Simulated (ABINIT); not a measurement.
HfZrC2, 4 atoms in the cell. The typed cell holds 4 atoms: a = 3.306 Å, b = 3.306 Å, c = 4.668 Å, α = 90.00°, β = 90.00°, γ = 90.00°. The cell comes from a database or a generator and needn't be the stable form of this composition. The cell isn't the ideal one: atoms moved at random, drawn with an rms of 0.05 Å.

```yaml
Program: ABINIT 10.8.3 (patched build)
Task: single point
Functional: PBE
Potentials_or_basis: JTH PAW PBE v2.0
Cutoff: 517 eV
k_mesh: 8 × 8 × 6
Occupations: fermi-dirac, width 0.05 eV
Spin: no spin polarisation
Fine-grid_cutoff: 1034.03 eV
Exchange_and_correlation_inside_the_PAW_spheres: full angular mesh (pawxcdev 0, this build's default; the released program takes 1)
```

Potentials or basis: JTH PAW PBE v2.0.

Launch:

```sh
$ abinit run.abi > log 2>&1
```

Hardware: 1 thread of Arm Neoverse V1, on a shared host.

**Question.** How long does it take, and how much memory?

**Answer.** Run time: 3.2 min on 1 thread of Arm Neoverse V1, with other jobs on the host, peak memory 0.26 GiB. Counts: scf iterations 12, mpi ranks 1, k points 196, bands 20, plane waves 1380.
